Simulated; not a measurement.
Input and command of a plane-wave DFT calculation:

```yaml
crystal:
  lattice:
    - [0.0, 0.0, -6.9050500627]
    - [0.0, -7.2854831521, 0.0]
    - [-6.3094134886, 3.6427415761, 0.0]
  atoms:
    - { symbol: In, position: [0.4998315608, 0.3333333333, 0.0] }
    - { symbol: In, position: [0.4998315608, 0.0, 0.3333333333] }
    - { symbol: In, position: [0.4998315608, 0.6666666667, 0.6666666667] }
    - { symbol: In, position: [0.9998315608, 0.3333333333, 0.3333333333], spin: 0.1 }
    - { symbol: In, position: [0.9998315608, 0.0, 0.6666666667], spin: 0.1 }
    - { symbol: In, position: [0.9998315608, 0.6666666667, 0.0], spin: 0.1 }
    - { symbol: P, position: [0.1251674392, 0.3333333333, 0.0], spin: 0.1 }
    - { symbol: P, position: [0.1251674392, 0.0, 0.3333333333], spin: 0.1 }
    - { symbol: P, position: [0.1251674392, 0.6666666667, 0.6666666667], spin: 0.1 }
    - { symbol: P, position: [0.6251674392, 0.3333333333, 0.3333333333], spin: 0.1 }
    - { symbol: P, position: [0.6251674392, 0.0, 0.6666666667], spin: 0.1 }
    - { symbol: P, position: [0.6251674392, 0.6666666667, 0.0], spin: 0.1 }
    - { symbol: "N", position: [0.8214285714, 0.0, 0.0], spin: 0.1 }
  host:
    lattice:
      - [4.2062756591, 0.0, 0.0]
      - [-2.1031378295, 3.6427415761, 0.0]
      - [0.0, 0.0, 6.9050500627]
    atoms:
      - { symbol: In, position: [0.6666666667, 0.3333333333, 0.5001684392] }
      - { symbol: In, position: [0.3333333333, 0.6666666667, 0.0001684392] }
      - { symbol: P, position: [0.6666666667, 0.3333333333, 0.8748325608] }
      - { symbol: P, position: [0.3333333333, 0.6666666667, 0.3748325608] }
basis:
  ecutwfc: 420
  xc_grid: 2
kpoints:
  mp_grid: { grid: [3, 3, 3], shift: [0.0, 0.0, 0.0] }
hamiltonian:
  xc: pbe
scf:
  occupations: { method: gaussian, width: 0.01 }
output:
  forces: true
  stress: false
  eigenvalues: true
  populations: true
  charged_corrections:
    defect_position: [0.82142857, 0.0, 0.0]
    epsilon: [[13.8952, 0.0, 0.0], [0.0, 13.8952, 0.0], [0.0, 0.0, 14.9082]]
  write_density: true
  write_potential: true
  elf: true
  volumetric_format: npy
magnetization:
  spin_polarized: true
relax:
  adjacent_minimum: "off"
  f_tol: 0.025
  max_steps: 45
```

```bash
dft run input.yaml --threads 4 --pin off --max-ram 10240MiB --backend cpu --events-out ev --progress --plain --runs-dir out
```

Processor: Arm Neoverse V1, 4 threads, on a host shared with other jobs.

Question: How long does it run, and how much memory does it take?

Answer: About 2.5 min on 4 threads of Arm Neoverse V1, with other jobs on the host, peak memory 0.92 GiB. It solves 70 bands at 7 k points (the mesh reduced by symmetry) with about 6191 plane waves, in 89 SCF iterations over 9 ionic steps.
